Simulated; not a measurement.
**InPt3 (Pm-3m) under several functionals**

Plane-wave DFT with scalar-relativistic PAW potentials. The same structure was relaxed (cell and atoms, symmetry kept) in separate runs at each level. No spin polarisation.

Question: How do the levels LDA, PBE, PBE+D3(BJ), PBEsol, r2SCAN compare?

Answer:
| level | cutoff (eV) | k mesh | V (Å³/atom) | a (Å) | B0 (GPa) |
| --- | --- | --- | --- | --- | --- |
| LDA | 420 | 10×10×10 | 15.575 | 3.964 | – |
| PBEsol | 420 | 10×10×10 | 15.915 | 3.993 | 229 |
| PBE+D3(BJ) | 420 | 10×10×10 | 16.053 | 4.004 | – |
| r2SCAN | 500 | 10×10×10 | 16.172 | 4.014 | 218 |
| PBE | 420 | 10×10×10 | 16.596 | 4.049 | – |

The usual order of volumes, LDA < PBEsol < PBE, holds here (15.575, 15.915, 16.596 Å³/atom). As a rule LDA overbinds; PBEsol, built on the gradient expansion of slowly varying densities, lies between LDA and PBE; PBE's stronger gradient term for exchange weakens bonds. Adding D3 to PBE changes the volume by -3.3 %; the term is attractive, so it pulls cells in. In metals the pairwise form ignores screening by the conduction electrons, so it can pull in too far. r2SCAN lies 2.6 % under PBE in volume. B0 goes from 228.8 to 218.4 GPa as the volume grows by 1.6 %; on one curve with B' = 5.4 the volume alone, B ∝ V^(−B'), would give 209.9 GPa, and the rest of the difference is the functional's own stiffness.

Spin–orbit coupling is left out, which can shift energies with elements as heavy as these.

Cost: 19 of the runs behind this (inputs of 4 atoms) took 6.2 to 73 s of wall time each (median 16 s), on 1 to 4 threads of various Arm Neoverse and Intel Xeon processors. For example: PBEsol single point (7 runs), 6.2 to 10 s each on one thread; r2SCAN cell relaxation, 73 s on one thread. The times give a sense of scale, and aren't a controlled comparison. The hosts were shared, and the program was a development build.
